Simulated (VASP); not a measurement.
# Si2N2O (Cmc2_1) in VASP: notebook

The runs below take Si2N2O through dielectric tensor, band structure, with PBEsol, LDA.

Everything below comes from runs of VASP 6.6.1. Logs are shortened: lines on timing, memory, paths and dates and some standing lists are left out, and cuts for length are marked.

## 1. The crystal as given

Symmetry: Cmc2_1, No. 36, orthorhombic system. The conventional cell has a = 8.929 Å, b = 5.520 Å, c = 4.867 Å, α = 90.00°, β = 90.00°, γ = 90.00°. Si (site symmetry 1) has 1 O at 1.63 Å and 3 N at 1.73 Å as nearest neighbours. Around N (site symmetry 1) lie 3 Si at 1.73 Å. O (site symmetry m) has 2 Si at 1.63 Å as nearest neighbours.

The cell comes from a database or a generator and needn't be the stable form of this composition.

## 2. Dielectric tensor, PBEsol

INCAR

```
SYSTEM = Si2N2O
PREC     = Accurate       ! precision mode
ENCUT    = 450            ! plane-wave cutoff, eV
EDIFF    = 1E-8           ! SCF threshold, eV
ISMEAR   = 0              ! smearing method
SIGMA    = 0.02           ! smearing width, eV
LREAL    = .False.        ! projectors in reciprocal space
LASPH    = .True.         ! aspherical terms in the spheres
NELM     = 120            ! most SCF steps
ALGO     = Normal         ! electronic algorithm
ISIF     = 2              ! what is computed and relaxed
LWAVE    = .False.        ! write WAVECAR
LCHARG   = .False.        ! write CHGCAR
GGA      = PS             ! functional
LEPSILON = .True.         ! dielectric tensor by DFPT
IBRION   = 8              ! ionic algorithm
KPAR     = 4
```

KPOINTS

```
regular mesh
0
Gamma
  7 7 7
  0 0 0
```

POSCAR

```
Si2N2O                                  
1.0
    4.4645706415     -2.7598565097      0.0000000000
    4.4645706415      2.7598565097      0.0000000000
    0.0000000000      0.0000000000      4.8669828722
  Si              N               O             
     4     4     2
Direct
     0.0260604783167670    0.3275072258990752    0.2710152116966925
     0.9739395216832329    0.6724927741009249    0.7710152116966926
     0.3275072258990752    0.0260604783167670    0.7710152116966926
     0.6724927741009249    0.9739395216832329    0.2710152116966925
     0.0946769391263338    0.3424890553361676    0.6159670330452961
     0.9053230608736662    0.6575109446638324    0.1159670330452960
     0.3424890553361676    0.0946769391263338    0.1159670330452960
     0.6575109446638324    0.9053230608736662    0.6159670330452961
     0.7891731649789019    0.2108268350210982    0.2187565205160339
     0.2108268350210982    0.7891731649789019    0.7187565205160340
```

Potentials or basis: VASP PAW PBE potentials, release 64 (Si, N, O).

Run with:

```console
> cat potpaw_PBE.64/Si/POTCAR potpaw_PBE.64/N/POTCAR potpaw_PBE.64/O/POTCAR > POTCAR
> mpirun -np 4 vasp_std > vasp.out
```

OUTCAR:

```text
SYSTEM = Si2N2O
   PREC = Accurate
   ENCUT = 450
   EDIFF = 1E-8
   ISMEAR = 0
   LREAL = .False.
   LASPH = .True.
   NELM = 120
   ISIF = 2
   GGA = PS
   LEPSILON = .True.
   IBRION = 8

 ion  position               nearest neighbor table
   1  0.026  0.328  0.271-   9 1.63   5 1.73   6 1.73   7 1.73   3 2.95   3 2.95   2 2.97   2 2.97
                             4 3.05   4 3.05
   2  0.974  0.672  0.771-  10 1.63   6 1.73   5 1.73   8 1.73   4 2.95   4 2.95   1 2.97   1 2.97
                             3 3.05   3 3.05
   3  0.328  0.026  0.771-  10 1.63   7 1.73   8 1.73   5 1.73   1 2.95   1 2.95   4 2.97   4 2.97
                             2 3.05   2 3.05
   4  0.672  0.974  0.271-   9 1.63   8 1.73   7 1.73   6 1.73   2 2.95   2 2.95   3 2.97   3 2.97
                             1 3.05   1 3.05
   5  0.095  0.342  0.616-   1 1.73   2 1.73   3 1.73
   6  0.905  0.658  0.116-   2 1.73   1 1.73   4 1.73
   7  0.342  0.095  0.116-   3 1.73   4 1.73   1 1.73
   8  0.658  0.905  0.616-   4 1.73   3 1.73   2 1.73
   9  0.789  0.211  0.219-   1 1.63   4 1.63
  10  0.211  0.789  0.719-   2 1.63   3 1.63

  LATTYP: Found a base centered orthorhombic cell.
 ALAT       =     5.5197130194
 B/A-ratio  =     1.6176821606
 C/A-ratio  =     0.8817456370

[... 1183 lines left out ...]
  3X    -1.059707    0.417653   -0.471375    8.357522   -1.573735    0.213163  -38.801993   -0.516675   -1.900252    1.750613   -1.388299   -0.711464    2.427532    2.823398   -1.359444   -1.273013    0.552510    1.009200    3.844106   -0.275310    3.232626    4.957981   -4.440710   -3.570425   -0.200567    0.109685    0.443893   19.997524    4.291483    3.114079
  3Y    -0.419314    1.694325   -2.248790    1.570161    7.235539    0.307149   -0.517777  -34.378443   -1.131100   -1.386251   -1.163452    2.094298    2.374184   11.890469   -4.450255   -0.422100   -1.812967    0.457438   -0.190997    4.431752    1.138522   -6.004046    9.947573    3.609273    1.520979   -0.009775   -0.214950    3.475161    2.164979    0.438415
  3Z    -0.472493    2.246203    6.308832   -0.213467    0.304653   -2.924422   -1.900005   -1.132580  -36.266148    0.711216   -2.097162    6.032133   -1.100891   -5.678144    4.902986   -0.469241   -0.012628    0.437695    3.220548    1.148788   14.694233   -3.515355    5.006608    4.976439   -0.303321   -0.144775   -1.185159    4.043010    0.359039    3.023410
  4X     8.357522   -1.573735   -0.213163   -1.059707    0.417653    0.471375    1.750613   -1.388299    0.711464  -38.801993   -0.516675    1.900252   -1.273013    0.552510   -1.009200    2.427532    2.823398    1.359444    4.957981   -4.440710    3.570425    3.844106   -0.275310   -3.232626   19.997524    4.291483   -3.114079   -0.200567    0.109685   -0.443893
  4Y     1.570161    7.235539   -0.307149   -0.419314    1.694325    2.248790   -1.386251   -1.163452   -2.094298   -0.517777  -34.378443    1.131100   -0.422100   -1.812967   -0.457438    2.374184   11.890469    4.450255   -6.004046    9.947573   -3.609273   -0.190997    4.431752   -1.138522    3.475161    2.164979   -0.438415    1.520979   -0.009775    0.214950
  4Z     0.213467   -0.304653   -2.924422    0.472493   -2.246203    6.308832   -0.711216    2.097162    6.032133    1.900005    1.132580  -36.266148    0.469241    0.012628    0.437695    1.100891    5.678144    4.902986    3.515355   -5.006608    4.976439   -3.220548   -1.148788   14.694233   -4.043010   -0.359039    3.023410    0.303321    0.144775   -1.185159
  5X     3.842183    0.191435    3.217053    4.956131    6.005120    3.518699    2.425843    2.375666   -1.097249   -1.273571   -0.420975    0.464477  -15.690151  -11.562094   -7.684056   -0.080798    0.699274   -0.517492   -0.542124    0.058881    0.646342   -0.116902   -0.073055    0.023779    1.709072   -0.131344    1.365924    4.770318    2.857092    0.062524
  5Y     0.272660    4.431923   -1.146282    4.439059    9.947450    5.004116    2.828231   11.889186   -5.680333    0.556093   -1.814413    0.016277  -11.562304  -33.458757    2.705152    0.699307    0.764575   -0.875524   -0.057501    1.093087    0.911868    0.072812    6.234622   -0.352544   -0.468584   -0.430740   -0.314836    3.220226    1.343067   -0.267894
  5Z     3.229140   -1.137803   14.691956    3.568907    3.608962    4.979058   -1.358514   -4.449269    4.905224   -1.008481   -0.458673    0.435673   -7.682870    2.705411  -34.173625    0.517010    0.874941    3.600802    0.644913   -0.911654    4.886255   -0.024824   -0.352457   -0.112845    1.523678    0.038277    1.267203    0.591041    0.082266   -0.479700
  6X     4.956131    6.005120   -3.518699    3.842183    0.191435   -3.217053   -1.273571   -0.420975   -0.464477    2.425843    2.375666    1.097249   -0.080798    0.699274    0.517492  -15.690151  -11.562094    7.684056   -0.116902   -0.073055   -0.023779   -0.542124    0.058881   -0.646342    4.770318    2.857092   -0.062524    1.709072   -0.131344   -1.365924
  6Y     4.439059    9.947450   -5.004116    0.272660    4.431923    1.146282    0.556093   -1.814413   -0.016277    2.828231   11.889186    5.680333    0.699307    0.764575    0.875524  -11.562304  -33.458757   -2.705152    0.072812    6.234622    0.352544   -0.057501    1.093087   -0.911868    3.220226    1.343067    0.267894   -0.468584   -0.430740    0.314836
  6Z    -3.568907   -3.608962    4.979058   -3.229140    1.137803   14.691956    1.008481    0.458673    0.435673    1.358514    4.449269    4.905224   -0.517010   -0.874941    3.600802    7.682870   -2.705411  -34.173625    0.024824    0.352457   -0.112845   -0.644913    0.911654    4.886255   -0.591041   -0.082266   -0.479700   -1.523678   -0.038277    1.267203
  7X     2.425843   -2.375666   -1.097249   -1.273571    0.420975    0.464477    3.842183   -0.191435    3.217053    4.956131   -6.005120    3.518699   -0.542124   -0.058881    0.646342   -0.116902    0.073055    0.023779  -15.690151   11.562094   -7.684056   -0.080798   -0.699274   -0.517492    4.770318   -2.857092    0.062524    1.709072    0.131344    1.365924
  7Y    -2.828231   11.889186    5.680333   -0.556093   -1.814413   -0.016277   -0.272660    4.431923    1.146282   -4.439059    9.947450   -5.004116    0.057501    1.093087   -0.911868   -0.072812    6.234622    0.352544   11.562304  -33.458757   -2.705152   -0.699307    0.764575    0.875524   -3.220226    1.343067    0.267894    0.468584   -0.430740    0.314836
  7Z    -1.358514    4.449269    4.905224   -1.008481    0.458673    0.435673    3.229140    1.137803   14.691956    3.568907   -3.608962    4.979058    0.644913    0.911654    4.886255   -0.024824    0.352457   -0.112845   -7.682870   -2.705411  -34.173625    0.517010   -0.874941    3.600802    0.591041   -0.082266   -0.479700    1.523678   -0.038277    1.267203
  8X    -1.273571    0.420975   -0.464477    2.425843   -2.375666    1.097249    4.956131   -6.005120   -3.518699    3.842183   -0.191435   -3.217053   -0.116902    0.073055   -0.023779   -0.542124   -0.058881   -0.646342   -0.080798   -0.699274    0.517492  -15.690151   11.562094    7.684056    1.709072    0.131344   -1.365924    4.770318   -2.857092   -0.062524
  8Y    -0.556093   -1.814413    0.016277   -2.828231   11.889186   -5.680333   -4.439059    9.947450    5.004116   -0.272660    4.431923   -1.146282   -0.072812    6.234622   -0.352544    0.057501    1.093087    0.911868   -0.699307    0.764575   -0.875524   11.562304  -33.458757    2.705152    0.468584   -0.430740   -0.314836   -3.220226    1.343067   -0.267894
  8Z     1.008481   -0.458673    0.435673    1.358514   -4.449269    4.905224   -3.568907    3.608962    4.979058   -3.229140   -1.137803   14.691956    0.024824   -0.352457   -0.112845   -0.644913   -0.911654    4.886255   -0.517010    0.874941    3.600802    7.682870    2.705411  -34.173625   -1.523678    0.038277    1.267203   -0.591041    0.082266   -0.479700
  9X    19.991888   -3.474297    4.043930   -0.206323   -1.520406    0.304921   -0.206323    1.520406   -0.304921   19.991888    3.474297   -4.043930    1.705449   -0.469418    1.520746    4.768276    3.220391   -0.590435    4.768276   -3.220391    0.590435    1.705449    0.469418   -1.520746  -52.992857    0.000000    0.000000    0.474277    0.000000    0.000000
  9Y    -4.284231    2.164918   -0.359792   -0.098740   -0.008735   -0.143358    0.098740   -0.008735   -0.143358    4.284231    2.164918   -0.359792   -0.132655   -0.431552    0.040014    2.856680    1.343144   -0.081323   -2.856680    1.343144   -0.081323    0.132655   -0.431552    0.040014    0.000000   -6.368960    1.238696    0.000000    0.233408   -0.149778
  9Z     3.109542   -0.438537    3.023446   -0.450243   -0.217304   -1.188334    0.450243   -0.217304   -1.188334   -3.109542   -0.438537    3.023446    1.364923   -0.311692    1.265114   -0.063129    0.270718   -0.481989    0.063129    0.270718   -0.481989   -1.364923   -0.311692    1.265114    0.000000    1.239791   -5.740271    0.000000    0.153839    0.503798
 10X    -0.206323   -1.520406   -0.304921   19.991888   -3.474297   -4.043930   19.991888    3.474297    4.043930   -0.206323    1.520406    0.304921    4.768276    3.220391    0.590435    1.705449   -0.469418   -1.520746    1.705449    0.469418    1.520746    4.768276   -3.220391   -0.590435    0.474277    0.000000    0.000000  -52.992857    0.000000    0.000000
 10Y    -0.098740   -0.008735    0.143358   -4.284231    2.164918    0.359792    4.284231    2.164918    0.359792    0.098740   -0.008735    0.143358    2.856680    1.343144    0.081323   -0.132655   -0.431552   -0.040014    0.132655   -0.431552   -0.040014   -2.856680    1.343144    0.081323    0.000000    0.233408    0.149778    0.000000   -6.368960   -1.238696
 10Z     0.450243    0.217304   -1.188334   -3.109542    0.438537    3.023446    3.109542    0.438537    3.023446   -0.450243    0.217304   -1.188334    0.063129   -0.270718   -0.481989   -1.364923    0.311692    1.265114    1.364923    0.311692    1.265114   -0.063129   -0.270718   -0.481989    0.000000   -0.153839    0.503798    0.000000   -1.239791   -5.740271

 Eigenvectors and eigenvalues of the dynamical matrix
   1 f  =   31.772591 THz   199.633075 2PiTHz 1059.819545 cm-1   131.400818 meV
   2 f  =   31.736317 THz   199.405161 2PiTHz 1058.609588 cm-1   131.250802 meV
   3 f  =   29.115072 THz   182.935391 2PiTHz  971.174258 cm-1   120.410208 meV
   4 f  =   29.104585 THz   182.869502 2PiTHz  970.824462 cm-1   120.366839 meV
   5 f  =   28.962477 THz   181.976612 2PiTHz  966.084255 cm-1   119.779128 meV
   6 f  =   28.023793 THz   176.078685 2PiTHz  934.773121 cm-1   115.897044 meV
[... 19 lines left out ...]
  26 f  =    6.181026 THz    38.836532 2PiTHz  206.176834 cm-1    25.562658 meV
  27 f  =    5.264181 THz    33.075822 2PiTHz  175.594165 cm-1    21.770892 meV
  28 f/i=    0.004472 THz     0.028096 2PiTHz    0.149155 cm-1     0.018493 meV
  29 f/i=    0.007278 THz     0.045731 2PiTHz    0.242776 cm-1     0.030100 meV
  30 f/i=    0.009241 THz     0.058061 2PiTHz    0.308237 cm-1     0.038216 meV

 MACROSCOPIC STATIC DIELECTRIC TENSOR IONIC CONTRIBUTION
 ------------------------------------------------------
           2.417049     0.000000     0.000000
           0.000000     2.926925     0.000000
           0.000000     0.000000     3.176143
 ------------------------------------------------------

 ELASTIC MODULI CONTR FROM IONIC RELAXATION (kBar)
 Direction    XX          YY          ZZ          XY          YZ          ZX
 --------------------------------------------------------------------------------
 XX       -2315.6072   -183.7410    -30.4824     -0.0000      0.0000     -0.0000
 YY        -183.7410  -2095.3515   -539.5727     -0.0000      0.0000     -0.0000
 ZZ         -30.4824   -539.5727  -1917.8087     -0.0000      0.0000     -0.0000
 XY          -0.0000     -0.0000     -0.0000   -607.5142     -0.0000     -0.0000
 YZ           0.0000      0.0000      0.0000      0.0000   -375.9821      0.0000
 ZX           0.0000     -0.0000     -0.0000      0.0000      0.0000   -364.9232
 --------------------------------------------------------------------------------

 PIEZOELECTRIC TENSOR IONIC CONTR  for field in x, y, z        (C/m^2)
          XX          YY          ZZ          XY          YZ          ZX
  --------------------------------------------------------------------------------
  x    -0.00000    -0.00000     0.00000    -0.00000    -0.00000    -0.36949
  y     0.00000    -0.00000    -0.00000     0.00000    -0.58105    -0.00000
  z    -0.35848    -0.53607     0.79853     0.00000     0.00000     0.00000
```

Wall time 24 min (4 MPI ranks of Intel Xeon Platinum 8488C (Sapphire Rapids), shared host); peak memory 1.1 GiB.

Results:

```yaml
Band_gap_on_the_k_mesh: 4.94 eV, direct
Electronic_dielectric_tensor_diagonal: 3.17, 3.43, 3.58
Born_charges_mean_of_the_diagonal: Si +3.31; N -2.32; O -1.98 e
Highest_phonon_frequency_at_Γ_LO-TO_splitting_left_out: 1060 cm⁻¹
```

Phonon frequencies in cm⁻¹ (negative: imaginary):
```csv
q point,frequencies
"(0.000, 0.000, 0.000)",0 0 0 176 206 237 266 306 351 386 412 413 435 467 490 608 636 661 709 717 880 886 902 913 935 966 971 971 1059 1060
```

Electronic dielectric tensor:
```
3.17 0.00 0.00
0.00 3.43 0.00
0.00 0.00 3.58
```

Born effective charge tensors (e):
atom 1, Si
```
 3.27  0.00  0.04
 0.39  3.26 -0.02
-0.11  0.00  3.39
```
atom 2, Si
```
 3.27  0.00 -0.04
 0.39  3.26  0.02
 0.11  0.00  3.39
```
atom 3, Si
```
 3.27  0.00  0.04
-0.39  3.26  0.02
-0.11  0.00  3.39
```
atom 4, Si
```
 3.27  0.00 -0.04
-0.39  3.26 -0.02
 0.11  0.00  3.39
```
atom 5, N
```
-1.54 -0.50 -0.31
-0.54 -2.65  0.09
-0.23  0.13 -2.76
```
atom 6, N
```
-1.54 -0.50  0.31
-0.54 -2.65 -0.09
 0.23 -0.13 -2.76
```
atom 7, N
```
-1.54  0.50 -0.31
 0.54 -2.65 -0.09
-0.23 -0.13 -2.76
```
atom 8, N
```
-1.54  0.50  0.31
 0.54 -2.65  0.09
 0.23  0.13 -2.76
```
atom 9, O
```
-3.46  0.00  0.00
 0.00 -1.21  0.03
 0.00 -0.02 -1.27
```
atom 10, O
```
-3.46  0.00  0.00
 0.00 -1.21 -0.03
 0.00  0.02 -1.27
```

Caveat: an odd mesh through Γ misses points on the zone boundary, where band edges often lie.

(Part 1 of 2 ends here.)
